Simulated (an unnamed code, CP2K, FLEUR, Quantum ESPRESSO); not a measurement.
PbO: programs and potentials compared

```xyz
4
Lattice="3.9900 0.0000 0.0000 0.0000 3.9900 0.0000 0.0000 0.0000 5.0100" Properties=species:S:1:pos:R:3 pbc="T T T"
Pb    1.9950    0.0000    3.8076
Pb    0.0000    1.9950    1.2024
O     1.9950    1.9950    0.0000
O     0.0000    0.0000    0.0000
```

Alike in all runs: task band structure; functional LDA; k mesh 7 × 7 × 6; occupations fermi-dirac, width 0.05 eV; no spin polarisation; no spin-orbit coupling. LDA stands for any of its common fits. Pressure is positive in compression and, in plane waves, holds the error of the finite cutoff. Gaps are the smaller of the mesh's and the band path's.

| program and potentials | plane-wave cutoff (eV) | notes | band gap (eV) | pressure (GPa) | largest force (eV/Å) |
| --- | --- | --- | --- | --- | --- |
| CP2K, GTH_POTENTIALS Pb GTH-PADE-q4, O GTH-PADE-q6; TZVP-MOLOPT-PBE-GTH basis | - | atomic basis; 5 valence electrons an atom on average | 1.05 | -4.77 | 0.891 |
| unnamed code, all-electron LAPW, scalar-relativistic | - | - | 1.11 | -3.58 | 0.599 |
| Quantum ESPRESSO, PseudoDojo 0.4.1 SR LDA standard | 1143 | 10 valence electrons an atom on average | 1.11 | -3.27 | 0.549 |
| FLEUR, all-electron, FLAPW | - | - | ? | - | - |

Task: Estimate from the other rows what the run with FLEUR, all-electron, FLAPW gave.

Result: Band gap 1.12 eV. The other rows, which needn't bracket it: band gap 1.05 to 1.11; pressure -4.77 to -3.27; largest force 0.549 to 0.891.

Wall times with 4 atoms in the input: LDA band structure in the unnamed code, 33 s on 2 threads. The hosts were shared, and the unnamed code was a development build. Quantum ESPRESSO was version 7.5.
